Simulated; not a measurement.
## BaTe: changes ranked by their effect on the gap on the k mesh

```
CELL_PARAMETERS angstrom
0.00000 3.41000 3.41000
3.41000 0.00000 3.41000
3.41000 3.41000 0.00000
ATOMIC_POSITIONS crystal
Ba 0.00000 0.00000 0.00000
Te 0.50000 0.50000 0.50000
```

Atoms are numbered in the order listed.

The cell is COD entry 1010423, as deposited and not checked against the literature; nothing was relaxed. It is an old determination, and later ones may differ.

Computed with DFT, PBE, all-electron LAPW, scalar-relativistic.

The runs use a Γ-centred 10×10×10 k mesh, Fermi–Dirac smearing of 0.05 eV, basis error target 0.25 meV/atom, no spin polarisation.

Spin–orbit coupling is off unless a change turns it on.

Spin–orbit coupling changes the gaps of such heavy atoms strongly.

In this reference run the gap on the k mesh is 1.43 eV. Each change below is made alone, on the same k mesh, with fractional coordinates held unless an atom is moved; x, y and z are the Cartesian axes.

Order the changes by the shift of the gap on the k mesh, most negative first.
A. no relativity
B. x and y strained by +3 %, z held
C. volume scaled by 1.05
D. x and y strained by +1.5 %, z held
E. functional r2scan
F. functional pbesol

A (-0.13 eV), F (-0.09 eV), D (+0.04 eV), B (+0.08 eV), C (+0.11 eV), E (+0.35 eV).

Timing: 7 timed runs behind this (inputs of 2 atoms) took 16 to 34 s of wall time each (median 25 s), on one thread of Arm Neoverse V2 (where recorded). Launch command of the longest: `dft run input.yaml --threads 1 --pin off --max-ram 2048MiB --backend cpu --events-out ev --progress --plain --runs-dir out`. Some hosts were shared, so the times are rough. The program was a development build.
